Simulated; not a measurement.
Input of a run:

File input.yaml:

```yaml
crystal:
  lattice:
    - [2.34185, -1.7113, 0.0]
    - [2.34185, 1.7113, 0.0]
    - [-0.8500274268, 0.0, 5.0578693947]
  atoms:
    - { symbol: Cu, position: [0.5, 0.0, 0.5] }
    - { symbol: Cu, position: [0.0, 0.5, 0.0] }
    - { symbol: O, position: [0.4184, 0.5816, 0.75] }
    - { symbol: O, position: [0.5816, 0.4184, 0.25] }
hamiltonian:
  xc: r2scan
  pseudopotentials: { kind: paw }
kpoints:
  mp_grid: { grid: [10, 10, 5] }
scf:
  occupations: { method: fermi_dirac, width: 0.05 }
output:
  forces: true
  stress: true
  eigenvalues: true
relax:
  f_tol: 0.01
  max_steps: 40
  cell: { stress_tol: 0.05, p_target: 30.0 }
```

Potentials or basis: built-in PAW.

The run is started by

```console
$ dft run input.yaml --threads 2 --pin off --max-ram 5632MiB --backend cpu --events-out ev --progress --plain --runs-dir out
```

Question: What does it give for the space group after relaxing (to 0.05 Å)?

Answer: C2/c (No. 15).

Question: What does it give for the relaxed cell?

Answer: a = 2.799 Å, b = 2.799 Å, c = 4.947 Å, α = 103.29°, β = 103.29°, γ = 64.23°.

Question: Predict the relaxed volume.

Answer: 8.40 Å³/atom.

Question: Predict the band gap on the k mesh.

Answer: None (metal or under the smearing width).

Final structure:
```yaml
crystal:
  lattice:
    - [2.36770, -1.48785, -0.11560]
    - [2.36770, 1.48785, -0.11560]
    - [-1.10908, 0.00000, 4.82098]
  atoms:
    - { symbol: Cu, position: [0.50000, 0.00000, 0.50000] }
    - { symbol: Cu, position: [0.00000, 0.50000, 0.00000] }
    - { symbol: O, position: [0.34263, 0.65737, 0.75000] }
    - { symbol: O, position: [0.65737, 0.34263, 0.25000] }
```

Caveat: the volume moved by over 15 %; the run has no spin polarisation; semilocal functionals often make such compounds metallic where correlation or magnetic order opens a gap, which also shifts bond lengths; the PAW data sets come from PBE, with cores solved anew for the run's functional, which leaves a small shift of forces and pressure. With open d or f shells a metallic result of r2SCAN can be an artefact of self-interaction; +U or a hybrid may open a gap.

The r2SCAN cell relaxation behind this (4 atoms in its input) took 94 s on 2 threads of Arm Neoverse V2, with a peak memory of 0.55 GiB. The host was shared, so the time is rough. The program was a development build.
